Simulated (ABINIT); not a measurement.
Runs of ABINIT 10.8.3 (patched build) on CsGeBr3. Symmetry: R3m, No. 160, trigonal system. The conventional cell has a = 7.939 Å, b = 7.939 Å, c = 10.005 Å, α = 90.00°, β = 90.00°, γ = 120.00°. Around Cs (site symmetry 3m) lie 12 Br at 3.97 to 4.09 Å. Around Br (site symmetry m) lie 1 Ge at 2.55 Å. Ge (site symmetry 3m) has 3 Br at 2.55 Å as nearest neighbours. The cell comes from a database or a generator and needn't be the stable form of this composition.

```csv
task,level,potentials or basis,cutoff (eV),smearing,fine-grid cutoff,gap on the mesh (eV),pressure (GPa),largest force (eV/Å)
single point,LDA,PseudoDojo NC SR LDA v0.4.1 standard,952,fermi-dirac 0.05 eV,-,1.13,-,0.02
Berry-phase polarisation,LDA,PseudoDojo NC SR LDA v0.4.1 standard,952,fixed,-,-,-,0.02
single point,PBEsol,PseudoDojo NC SR PBEsol v0.4.1 standard,1061,fermi-dirac 0.05 eV,-,(a),-0.6,0.07
single point,PBEsol,"unnamed-code PAW PBE default generated set, frozen core",419,fermi-dirac 0.05 eV,838.111 eV,1.13,-0.6,0.08
```

Alike in all rows: no spin polarisation; cell as given; k mesh 4 × 4 × 4.

Problem. Fill in the values left out.

Solution. (a) 1.14.

Caveats: spin-orbit coupling is left out, which moves the levels of the heavy elements (some runs); the PAW data sets were made with another functional, which shifts forces and pressure a little (some runs); the atomic spheres overlap (some runs).

A k mesh can miss the band edges, and the runs leave out spin-orbit coupling on Br, Cs, Ge.

Timing: 4 timed runs behind this (inputs of 5 atoms) took 1.8 to 19 min of wall time each, on 1 to 4 threads or MPI ranks of various Arm Neoverse and Intel Xeon processors. For example: PBEsol single point (2 runs), 1.8 to 2.6 min each on 1 to 4 threads or MPI ranks; LDA single point, 2.6 min on one thread. Launch command of the longest: `abinit run.abi > log 2>&1`. Each time covers all that its run computed. The hosts were shared with other jobs, which can slow a run.
